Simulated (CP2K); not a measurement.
TiO:

```xyz
2
Lattice="3.0310 0.0000 0.0000 -1.5155 2.6249 0.0000 0.0000 0.0000 3.2377" Properties=species:S:1:pos:R:3 pbc="T T T"
Ti    1.5155    0.8750    0.0000
O     0.0000    0.0000    1.6188
```

Base run:

```yaml
Program: CP2K 2026.2
Functional: optB88-vdW
Potentials_or_basis: POTENTIAL_UZH Ti GTH-PBE-q12, O GTH-PBE-q6; TZVP-MOLOPT-PBE-GTH basis
Density_cutoff: 11565 eV
k_mesh: 10 × 10 × 8
Occupations: fermi-dirac, width 0.05 eV
Spin: no spin polarisation
```

Its results: band gap on the k mesh none (metal or under the smearing width); pressure -36.2 GPa.

Task: The run is repeated on the same cell with these changes: functional from optB88-vdW to LDA. What comes out?

Result: Band gap on the k mesh none (metal or under the smearing width); pressure -43.9 GPa.

Caveats: the pressure on the cell as given is tens of GPa; the potentials were made for another functional, which shifts forces and pressure; the basis of atomic orbitals isn't converged, which shifts pressures, moduli and gaps; semilocal functionals often make such compounds metallic where correlation or magnetic order opens a gap, which also shifts bond lengths.

Wall-clock times with 2 atoms in the input: LDA band structure, 81 s; optB88-vdW single point, 83 s. They ran on one thread of Arm Neoverse V1. Launch command of the longer: `OMP_NUM_THREADS=1 cp2k.psmp -i tio_scf.inp -o tio_scf.out`. Each time covers all that its run computed. The hosts were shared with other jobs, which can slow a run.
